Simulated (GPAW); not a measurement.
CuO:

```
CELL_PARAMETERS angstrom
1.99097 -2.15355 0.00000
1.99097 2.15355 0.00000
0.00000 0.00000 5.15593
ATOMIC_POSITIONS crystal
Cu 0.50000 0.00000 0.00000
Cu 0.00000 0.50000 0.50000
O 0.50000 0.50000 0.25000
O 0.50000 0.50000 0.75000
```

Measurements of this composition are mostly on another form, of space group No. 15.

Base run:

```yaml
Program: GPAW 26.7.0
Functional: PBE
Potentials_or_basis: JTH PAW 2.0, PBE
Cutoff: 800 eV
Basis: pw
k_mesh: 8 × 8 × 5
Occupations: fermi-dirac, width 0.05 eV
Spin: no spin polarisation
```

Its results: pressure 0.9 GPa.

Q: The run is repeated on the same cell with these changes: potentials or basis from JTH PAW 2.0, PBE to PAW data sets generated in the run's folder for this functional; valence electrons from 50 to 34. What comes out?

A: Pressure 3.4 GPa.

Caveats: the run has no spin polarisation; the program truncates these outside data sets (some runs); with this Cu data set, volumes or pressures lay over 1.5 % or 2 GPa off other programs in two to four cells of ten (some runs).

Of two timed runs behind this (PBE band structure; inputs of 4 atoms), the shorter took 3.5 min of wall time and the longer 4 min, on one thread of Arm Neoverse V1. The hosts were shared with other jobs.
